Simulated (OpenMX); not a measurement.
Runs of OpenMX 3.8.5 on YTe. The structure is cubic, space group Fm-3m (No. 225). The conventional cell has a = 6.080 Å, b = 6.080 Å, c = 6.080 Å, α = 90.00°, β = 90.00°, γ = 90.00°. Te (site symmetry m-3m) is surrounded by 6 Y at 3.04 Å. Y (site symmetry m-3m) is surrounded by 6 Te at 3.04 Å. 

```tsv
level	gap on the mesh (eV)	pressure (GPa)
PBE+D3(BJ)	none	1.3
PBE+D4	none	(a)
PBE	none	4.0
PBE+D3	none	2.7
```

Alike in all rows: task single point; potentials or basis OpenMX 2013 PBE set, Te7.0-s3p2d2f1, Y8.0-s3p2d2, grid cutoff 500 Ry; no spin polarisation; cell as given; k mesh 7 × 7 × 7; smearing fermi-dirac 0.05 eV.

Problem. Estimate the missing entries.

Solution. (a) 1.6.

Caveats: the basis of atomic orbitals isn't converged, which shifts pressures, moduli and gaps; pairwise dispersion overbinds metals, which lowers pressure and volume (some runs).

A k mesh can miss the band edges, and the runs leave out spin-orbit coupling on Te, Y.

A gap of «none» marks a metal or a gap under the smearing width.

Wall-clock times with 2 atoms in the input: PBE single point, 81 s; PBE+D3(BJ) single point, 83 s; PBE+D3 single point, 83 s; PBE+D4 single point, 84 s. They ran on one thread of Arm Neoverse V2. Each time covers all that its run computed. The hosts were shared, so the times are rough.
